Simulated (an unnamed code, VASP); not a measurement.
## TaN in VASP and in the unnamed code

File INCAR:

```
  PREC = Accurate
  ENCUT = 520
  EDIFF = 1E-6
  ISMEAR = -1
  SIGMA = 0.03
  LREAL = False
  LASPH = True
  NELM = 100
  ALGO = Normal
  ISIF = 2
  LWAVE = False
  LCHARG = True
  GGA = PE
  LELF = True
  LVHAR = True
  NBANDS = 15
```

Contents of KPOINTS:

```
regular mesh
0
Gamma
  9 9 8
```

POSCAR

```
TaN
1.0
    2.9380000000      0.0000000000      0.0000000000
   -1.4690000000      2.5443826363      0.0000000000
    0.0000000000      0.0000000000      2.8830000000
Ta N
1 1
Direct
    0.2733333333      0.5466666667      0.4100000000
    0.0600000000      0.1200000000      0.0900000000
```

Input for the unnamed code:

```yaml
crystal:
  lattice:
    - [2.938, 0.0, 0.0]
    - [-1.469, 2.5443826363, 0.0]
    - [0.0, 0.0, 2.883]
  atoms:
    - { symbol: Ta, position: [0.2733333333, 0.5466666667, 0.41] }
    - { symbol: "N", position: [0.06, 0.12, 0.09] }
kpoints:
  mp_grid: { grid: [9, 9, 8] }
scf:
  occupations: { method: fermi_dirac, width: 0.03 }
hamiltonian:
  xc: pbe
  pseudopotentials: { kind: all_electron, lapw: { basis_error: 0.001 } }
output:
  forces: true
  stress: true
  eigenvalues: true
  populations: true
```

Change from the starting cell: shortest bond scaled by 0.64, LAPW.

Alike in both runs: task single point; functional PBE; k mesh 9 × 9 × 8; occupations fermi-dirac, width 0.03 eV; no spin polarisation.

|  | VASP | unnamed code |
| --- | --- | --- |
| version | VASP 6.6.1 | unnamed code |
| potentials or method | VASP PAW PBE potentials, release 64 (Ta_pv, N) | all-electron LAPW, scalar-relativistic |
| plane-wave cutoff (eV) | 520 | see its input |

```tsv
	VASP	unnamed code	unnamed code less VASP
pressure (GPa)	191.4	168.6	-22.76
largest component of the traceless stress (GPa)	230.06	198.07	-31.986
rms of the force components (eV/Å)	25.096	21.441	-3.6557
```

Atom by atom the forces differ by 3.657 eV/Å (rms over components). The unnamed code ran all-electron here, so the differences hold the error of VASP's frozen core and of both bases.

Caveats: the cell as given lies far from equilibrium; so large a pressure means that the cell lies far from this level's equilibrium, or that cutoff or potentials fall short (VASP); forces of over 1 eV/Å show positions far from the minimum, so gaps and moduli don't describe the material at rest. Spin-orbit coupling is left out, which matters for the levels of Ta.

How long it took:

|  | VASP | unnamed code |
| --- | --- | --- |
| wall time | not given | 5.0 min |
| run on | 1 core | 1 thread |
| processor | Intel Xeon 6975P-C (Granite Rapids) | Arm Neoverse V2 |
| launch command | `mpirun -np 1 vasp_std > vasp.out` | `dft run input.yaml --threads 1 --pin off --max-ram 2048MiB --backend cpu --events-out ev --progress --plain --runs-dir out` |

Each time is that of a single run on a shared host, so it is rough. A time includes anything else that the run computed. The unnamed code was a development build. These times show the scale of the cost.
